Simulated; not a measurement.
ScAl (Pm-3m); total moment held at 0.4 μB.

```
Sc Al
1.0
     3.37035    0.00000    0.00000
     0.00000    3.37035    0.00000
     0.00000    0.00000    3.37035
Sc Al
1 1
Cartesian
  1.6852 1.6852 1.6852
  0.0000 0.0000 0.0000
```

The source of the geometry is a structure from the Materials Project; atoms and cell stay fixed.

Functional, mesh and filling: PBE, 10×10×10 k mesh, Fermi–Dirac smearing of 0.03 eV. PAW means the program on its default frozen-core files. Site moments are integrated in spheres about the atoms. Start moments (μB): Sc1 0.4.

Iteration by iteration:

```
iteration  Harris–Foulkes energy less the last (meV)  density residual (eV)  M (μB)  ∫|m| (μB)
        1                                    -61.287                2.5e-01  0.4000     0.4000
        2                                    -32.686                1.3e-01  0.4000     0.4000
        3                                     -4.006                1.6e-02  0.4000     0.4000
        4                                      0.045                4.5e-04  0.4000     0.4000
        5                                      0.035                3.7e-06  0.4000     0.4000
        6                                      0.004                5.4e-07  0.4000     0.4000
        7                                      0.000                7.4e-08  0.4000     0.4000
        8                                      0.000                2.8e-10  0.4000     0.4000
        9                                      0.000                3.9e-13  0.4000     0.4000
```

Site moments (μB): Sc1 0.23, Al2 0.02. Cell moment 0.40 μB.

The runs typed with the search for lower states off end where their start leads. These are results for the start and cell typed. The real compound can order otherwise, in a larger cell, or not at all, since semilocal functionals at zero temperature often overstate magnetism.

The run behind this (2 atoms in its input) took 3.2 s of wall time on one thread of Arm Neoverse V2, with a peak memory of 0.31 GiB. Command: `dft run input.yaml --threads 1 --pin off --max-ram 3072MiB --backend cpu --events-out ev --progress --plain --runs-dir out`. The host was shared, so the time is rough. The program was a development build.
